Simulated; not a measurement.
Input, command and steps of a relaxation.

```yaml
crystal:
  lattice:
    - [-6.6192623106, 6.6192623106, 6.6192623106]
    - [6.6192623106, -6.6192623106, 6.6192623106]
    - [6.6192623106, 6.6192623106, -6.6192623106]
  atoms:
    - { symbol: Pb, position: [0.0, 0.25, 0.75] }
    - { symbol: Cd, position: [0.0, 0.5058582662, 0.4990969728] }
    - { symbol: Cd, position: [0.0, 0.75, 0.25] }
    - { symbol: Cd, position: [0.2558582662, -0.0009030272, 0.75] }
    - { symbol: Cd, position: [0.0, -0.0009030272, 0.0058582662] }
    - { symbol: Cd, position: [0.2558582662, 0.25, 0.4990969728] }
    - { symbol: Cd, position: [0.2509030272, 0.5009030272, 0.2567612935] }
    - { symbol: Cd, position: [0.5, 0.75, 0.75] }
    - { symbol: Cd, position: [0.2509030272, 0.7567612935, 0.0009030272] }
    - { symbol: Cd, position: [0.4932387065, -0.0058582662, 0.4941417338] }
    - { symbol: Cd, position: [0.5, 0.25, 0.25] }
    - { symbol: Cd, position: [0.7490969728, 0.5058582662, 0.75] }
    - { symbol: Cd, position: [0.5067612935, 0.5009030272, 0.0009030272] }
    - { symbol: Cd, position: [0.7441417338, 0.7432387065, 0.4941417338] }
    - { symbol: Cd, position: [0.7441417338, -0.0058582662, 0.2432387065] }
    - { symbol: Cd, position: [0.7490969728, 0.25, 0.0058582662] }
    - { symbol: Te, position: [0.265417748, 0.515417748, 0.015417748] }
    - { symbol: Te, position: [0.2507742767, 0.7489504536, 0.75] }
    - { symbol: Te, position: [0.2481761769, -0.0007742767, 0.4992257233] }
    - { symbol: Te, position: [0.4989504536, 0.25, 0.0007742767] }
    - { symbol: Te, position: [0.2507742767, 0.25, 0.2489504536] }
    - { symbol: Te, position: [0.4989504536, 0.5007742767, 0.75] }
    - { symbol: Te, position: [0.5010495464, 0.7510495464, 0.5018238231] }
    - { symbol: Te, position: [0.7492257233, -0.0007742767, -0.0018238231] }
    - { symbol: Te, position: [0.5010495464, 0.0018238231, 0.2510495464] }
    - { symbol: Te, position: [0.734582252, 0.25, 0.75] }
    - { symbol: Te, position: [0.7492257233, 0.4981761769, 0.4992257233] }
    - { symbol: Te, position: [0.0, 0.7489504536, 0.0007742767] }
    - { symbol: Te, position: [0.7518238231, 0.7510495464, 0.2510495464] }
    - { symbol: Te, position: [0.0, -0.015417748, 0.75] }
    - { symbol: Te, position: [0.0, 0.25, 0.484582252] }
    - { symbol: Te, position: [0.0, 0.5007742767, 0.2489504536] }
  host:
    lattice:
      - [0.0, 3.3096311553, 3.3096311553]
      - [3.3096311553, 0.0, 3.3096311553]
      - [3.3096311553, 3.3096311553, 0.0]
    atoms:
      - { symbol: Cd, position: [0.0, 0.0, 0.0] }
      - { symbol: Te, position: [0.25, 0.25, 0.25] }
total_charge: 2
basis:
  ecutwfc: 420
  xc_grid: 2
kpoints:
  mp_grid: { grid: [2, 2, 2], shift: [0.5, 0.5, 0.5] }
hamiltonian:
  xc: pbe
scf:
  occupations: { method: gaussian, width: 0.01 }
output:
  forces: true
  stress: false
  eigenvalues: true
  charged_corrections:
    defect_position: [0.0, 0.25, 0.75]
    epsilon: [[12.6022, 0.0, 0.0], [0.0, 12.6022, 0.0], [0.0, 0.0, 12.6022]]
  write_density: true
  write_potential: true
  elf: true
  volumetric_format: npy
relax:
  adjacent_minimum: "off"
  f_tol: 0.025
  max_steps: 45
```

```bash
dft run input.yaml --threads 4 --pin off --max-ram 10240MiB --backend cpu --events-out ev --progress --plain --runs-dir out
```

Computed with DFT PBE, scalar-relativistic, plane waves, PAW.

The cell holds a point defect: Pb on a Cd site (a), charge +2.

Of 4 frames 3 are shown, positions in Å and forces in eV/Å; the SCF threshold varies from step to step.

```xyz
32
Lattice="-6.6193 6.6193 6.6193 6.6193 -6.6193 6.6193 6.6193 6.6193 -6.6193" Properties=species:S:1:pos:R:3:forces:R:3 pbc="T T T" step=1 free_energy_over_end_meV_per_atom=3.58
Pb    6.6193    3.3096   -3.3096    0.0000    0.0000    0.0000
Cd    6.6521   -0.0448    0.0448    0.1101   -0.0611    0.0611
Cd    6.6193   -3.3096    3.3096    0.0000    0.0000    0.0000
Cd    3.2649    6.6640   -3.2768   -0.0611    0.0611    0.1101
Cd    0.0328    0.0448   -0.0448    0.1101    0.0611   -0.0611
Cd    3.2649    3.3424    0.0448   -0.0611    0.1101    0.0611
Cd    3.3544    0.0448    3.2768    0.0611    0.0611   -0.1101
Cd    6.6193    3.3096    3.3096    0.0000    0.0000    0.0000
Cd    3.3544   -3.3424    6.6640    0.0611   -0.1101    0.0611
Cd   -0.0328    6.5745   -0.0448   -0.1101   -0.0611   -0.0611
Cd    0.0000    3.3096    3.3096    0.0000    0.0000    0.0000
Cd    3.3544    6.5745    3.3424    0.0611   -0.0611    0.1101
Cd   -0.0328    0.0448    6.6640   -0.1101    0.0611    0.0611
Cd    3.2649    3.2768    6.5745   -0.0611   -0.1101   -0.0611
Cd   -3.3544    6.5745    3.2768   -0.0611   -0.0611   -0.1101
Cd   -3.2649    3.3424    6.5745    0.0611    0.1101   -0.0611
Te    1.7569   -1.5528    5.0665   -0.2575   -0.2575   -0.2575
Te    8.2620    1.6669    1.6530    0.0252   -0.0252   -0.0431
Te    1.6566    4.9524   -1.6669    0.0431    0.0252    0.0252
Te   -1.6427    1.6530    4.9524   -0.0252   -0.0431    0.0252
Te    1.6427    1.6530    1.6669    0.0252   -0.0431   -0.0252
Te    4.9765    4.9524    1.6530   -0.0252    0.0252   -0.0431
Te    4.9765    1.6669    4.9663   -0.0252   -0.0252    0.0431
Te   -4.9765    4.9524    4.9663    0.0252    0.0252    0.0431
Te   -1.6427    4.9663    1.6669   -0.0252    0.0431   -0.0252
Te    1.7569    8.1720    1.5528   -0.2575    0.2575    0.2575
Te    1.6427    4.9663    4.9524    0.0252    0.0431    0.0252
Te    4.9626   -4.9524    4.9524   -0.0431   -0.0252    0.0252
Te    1.6566    1.6669    8.2861    0.0431   -0.0252   -0.0252
Te    4.8624    5.0665   -5.0665    0.2575   -0.2575    0.2575
Te    4.8624    1.5528   -1.5528    0.2575    0.2575   -0.2575
Te    4.9626   -1.6669    1.6669   -0.0431    0.0252   -0.0252
32
Lattice="-6.6193 6.6193 6.6193 6.6193 -6.6193 6.6193 6.6193 6.6193 -6.6193" Properties=species:S:1:pos:R:3:forces:R:3 pbc="T T T" step=2 free_energy_over_end_meV_per_atom=0.91
Pb    6.6193    3.3096   -3.3096    0.0000    0.0000    0.0000
Cd    6.6956   -0.0350    0.0350   -0.0135    0.0019   -0.0019
Cd    6.6193   -3.3096    3.3096    0.0000    0.0000    0.0000
Cd    3.2746    6.6543   -3.2332    0.0019   -0.0019   -0.0135
Cd    0.0764    0.0350   -0.0350   -0.0135   -0.0019    0.0019
Cd    3.2746    3.3860    0.0350    0.0019   -0.0135   -0.0019
Cd    3.3446    0.0350    3.2332   -0.0019   -0.0019    0.0135
Cd    6.6193    3.3096    3.3096    0.0000    0.0000    0.0000
Cd    3.3446   -3.3860    6.6543   -0.0019    0.0135   -0.0019
Cd   -0.0764    6.5843   -0.0350    0.0135    0.0019    0.0019
Cd    0.0000    3.3096    3.3096    0.0000    0.0000    0.0000
Cd    3.3446    6.5843    3.3860   -0.0019    0.0019   -0.0135
Cd   -0.0764    0.0350    6.6543    0.0135   -0.0019   -0.0019
Cd    3.2746    3.2332    6.5843    0.0019    0.0135    0.0019
Cd   -3.3446    6.5843    3.2332    0.0019    0.0019    0.0135
Cd   -3.2746    3.3860    6.5843   -0.0019   -0.0135    0.0019
Te    1.6703   -1.6393    4.9799    0.1592    0.1592    0.1592
Te    8.2843    1.6446    1.6683   -0.0234    0.0234    0.0291
Te    1.6413    4.9747   -1.6446   -0.0291   -0.0234   -0.0234
Te   -1.6651    1.6683    4.9747    0.0234    0.0291   -0.0234
Te    1.6651    1.6683    1.6446   -0.0234    0.0291    0.0234
Te    4.9542    4.9747    1.6683    0.0234   -0.0234    0.0291
Te    4.9542    1.6446    4.9510    0.0234    0.0234   -0.0291
Te   -4.9542    4.9747    4.9510   -0.0234   -0.0234   -0.0291
Te   -1.6651    4.9510    1.6446    0.0234   -0.0291    0.0234
Te    1.6703    8.2586    1.6393    0.1592   -0.1592   -0.1592
Te    1.6651    4.9510    4.9747   -0.0234   -0.0291   -0.0234
Te    4.9779   -4.9747    4.9747    0.0291    0.0234   -0.0234
Te    1.6413    1.6446    8.2638   -0.0291    0.0234    0.0234
Te    4.9490    4.9799   -4.9799   -0.1592    0.1592   -0.1592
Te    4.9490    1.6393   -1.6393   -0.1592   -0.1592    0.1592
Te    4.9779   -1.6446    1.6446    0.0291   -0.0234    0.0234
32
Lattice="-6.6193 6.6193 6.6193 6.6193 -6.6193 6.6193 6.6193 6.6193 -6.6193" Properties=species:S:1:pos:R:3:forces:R:3 pbc="T T T" step=4 free_energy_over_end_meV_per_atom=0.00
Pb    6.6193    3.3096   -3.3096    0.0000    0.0000    0.0000
Cd    6.6927   -0.0443    0.0443   -0.0022    0.0061   -0.0061
Cd    6.6193   -3.3096    3.3096    0.0000    0.0000    0.0000
Cd    3.2653    6.6636   -3.2361    0.0061   -0.0061   -0.0022
Cd    0.0735    0.0443   -0.0443   -0.0022   -0.0061    0.0061
Cd    3.2653    3.3831    0.0443    0.0061   -0.0022   -0.0061
Cd    3.3539    0.0443    3.2361   -0.0061   -0.0061    0.0022
Cd    6.6193    3.3096    3.3096    0.0000    0.0000    0.0000
Cd    3.3539   -3.3831    6.6636   -0.0061    0.0022   -0.0061
Cd   -0.0735    6.5750   -0.0443    0.0022    0.0061    0.0061
Cd    0.0000    3.3096    3.3096    0.0000    0.0000    0.0000
Cd    3.3539    6.5750    3.3831   -0.0061    0.0061   -0.0022
Cd   -0.0735    0.0443    6.6636    0.0022   -0.0061   -0.0061
Cd    3.2653    3.2361    6.5750    0.0061    0.0022    0.0061
Cd   -3.3539    6.5750    3.2361    0.0061    0.0061    0.0022
Cd   -3.2653    3.3831    6.5750   -0.0061   -0.0022    0.0061
Te    1.7046   -1.6050    5.0143   -0.0209   -0.0209   -0.0209
Te    8.2758    1.6531    1.6699    0.0007   -0.0007   -0.0119
Te    1.6398    4.9662   -1.6531    0.0119    0.0007    0.0007
Te   -1.6566    1.6699    4.9662   -0.0007   -0.0119    0.0007
Te    1.6566    1.6699    1.6531    0.0007   -0.0119   -0.0007
Te    4.9627    4.9662    1.6699   -0.0007    0.0007   -0.0119
Te    4.9627    1.6531    4.9494   -0.0007   -0.0007    0.0119
Te   -4.9627    4.9662    4.9494    0.0007    0.0007    0.0119
Te   -1.6566    4.9494    1.6531   -0.0007    0.0119   -0.0007
Te    1.7046    8.2243    1.6050   -0.0209    0.0209    0.0209
Te    1.6566    4.9494    4.9662    0.0007    0.0119    0.0007
Te    4.9795   -4.9662    4.9662   -0.0119   -0.0007    0.0007
Te    1.6398    1.6531    8.2723    0.0119   -0.0007   -0.0007
Te    4.9146    5.0143   -5.0143    0.0209   -0.0209    0.0209
Te    4.9146    1.6050   -1.6050    0.0209    0.0209   -0.0209
Te    4.9795   -1.6531    1.6531   -0.0119    0.0007   -0.0007
```

Time: 4.1 min on 4 threads of Intel(R) Xeon(R) Processor @ 2.50GHz (Skylake/Cascade Lake), with other jobs on the host, peak memory 3.8 GiB.

Spin–orbit coupling is left out, which can shift energies with elements as heavy as these.